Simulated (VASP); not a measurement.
LaBi:

```
La Bi
1.0
     0.00000    3.27719    3.27719
     3.27719    0.00000    3.27719
     3.27719    3.27719    0.00000
La Bi
1 1
Direct
  0.00000 0.00000 0.00000
  0.50000 0.50000 0.50000
```

Base run:

| Item | Value |
| --- | --- |
| Program | VASP 6.6.1 |
| Functional | r2SCAN |
| Potentials or basis | VASP PAW PBE potentials, release 64 (La, Bi_d) |
| Cutoff | 520 eV |
| k mesh | 10 × 10 × 10 |
| Occupations | methfessel-paxton, width 0.1 eV |
| Spin | no spin polarisation |

Its results: pressure 2.6 GPa.

Question: The run is repeated on the same cell with these changes: functional from r2SCAN to PBEsol. What comes out?

Answer: Pressure 0.0 GPa.

Caveats: the PAW data sets were made with another functional, which shifts forces and pressure a little.

Wall times with 2 atoms in the input: PBEsol band structure, 52 s; r2SCAN band structure, 2.8 min. They ran on 4 MPI ranks of Intel Xeon 6975P-C (Granite Rapids). This isn't a like-for-like benchmark. The hosts were shared, so the times are rough.
